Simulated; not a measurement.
**IrO2**

Method: PBE, scalar-relativistic; collinear spin; PAW, 420 eV, 6×6×10 k-mesh, Gaussian smearing of 0.05 eV. The datasets are the program's generated set soft_2.

```
Ir O
1.0
     4.52967    0.00000    0.00000
     0.00000    4.52967    0.00000
     0.00000    0.00000    3.17877
Ir O
2 4
Direct
  0.00000 0.00000 0.00000
  0.50000 0.50000 0.50000
  0.30827 0.30827 0.00000
  0.19173 0.80827 0.50000
  0.69173 0.69173 0.00000
  0.80827 0.19173 0.50000
```

The chain of runs began from a cell as deposited in COD, expanded in volume.

Magnetic state: non-magnetic, site spin moments none.

The run above is the reference. The same cell was run again with other input settings; several of them aren't fit for production, so the rows show the settings' effect and aren't properties of the material.

| keys changed | outcome | ΔE (meV/atom) | P (GPa) | gap on the mesh (eV) | cell moment (μB) | largest force component (eV/Å) | SCF iterations | rough core-seconds | new warnings |
| --- | --- | --- | --- | --- | --- | --- | --- | --- | --- |
| none (reference) | converged | 0.0 | 0.0 | metal | 0.00 | 0.000 | – | – | – |
| scf.n_extra_bands: 16; kpoints.mp_grid.shift: [0.5, 0.5, 0.5] | converged | 1.2 | 0.0 | metal | 0.00 | 0.018 | 12 | 11 | – |
| scf.mixing.preconditioner: "kerker"; hamiltonian.xc: "pbe" → "lda" | converged | – | -16.0 | metal | 0.00 | 0.067 | 10 | 19 | – |
| scf.initial_density.chi_scale: 0.0; hamiltonian.hubbard: {"sites": [{"species": "Ir", "l": "d", "u_eff": 5.0}], "double_counting": "fll"}; hamiltonian.dispersion: "d3bjatm" | converged | – | 0.7 | metal | 1.35 | 0.136 | 17 | 30 | filled band counts differ across k points |
| hamiltonian.dispersion: "d3bj" | converged | – | -3.7 | metal | 0.00 | 0.004 | 11 | 16 | – |
| hamiltonian.dispersion: "d3bjatm" | converged | – | -3.1 | metal | 0.00 | 0.004 | 11 | 21 | – |
| hamiltonian.xc: "pbe" → "lda" | converged | – | -16.0 | metal | 0.00 | 0.067 | 10 | 19 | – |
| scf.mixing.preconditioner: "kerker" | converged | 0.0 | 0.0 | metal | 0.00 | 0.000 | 11 | 16 | – |
| scf.eigensolver.kind: "davidson"; basis.precision: "f64"; scf.lower_state_search: "light"; scf.algorithm: "density_mixing" | converged | 0.0 | 0.0 | metal | 0.00 | 0.000 | 12 | 20 | – |

ΔE is the energy with the smearing extrapolated to zero. It is left out where the change alters the Hamiltonian or the spin treatment. The varied runs start from atomic densities (corrected by the program's trained start where that serves), with the default search for lower states unless a row changes it.

What happens with these changes: scf.occupations.width: 0.05 → 0.2?

outcome converged, ΔE (meV/atom) -0.1, P (GPa) 0.1, gap on the mesh (eV) metal, cell moment (μB) 0.00, largest force component (eV/Å) 0.011, SCF iterations 10, rough core-seconds 20.

Changing scf.mixing.preconditioner only steers the path to self-consistency, so the energy stays within 0.5 meV/atom.

In «scf.initial_density.chi_scale: 0.0; hamiltonian.hubbard: {"sites": [{"species": "Ir", "l": "d", "u_eff": 5.0}], "double_counting": "fll"}; hamiltonian.dispersion: "d3bjatm"» the pressure rises though a dispersion correction pulls inward, so the other changes outweigh it.

The pair part of a dispersion correction pulls inward (a three-body part mostly pushes out), and in metals and ionic crystals with large ions it often overbinds.

Of the reference: No spin–orbit coupling, a notable omission for heavy elements. Compounds of this kind are often insulators, so the metal found may come from the functional, which lacks a U or exact exchange, or from the structure.

Hardware used for the timed runs behind this: 4 threads of Arm Neoverse V2. The hosts were shared with other jobs. The program was a development build.
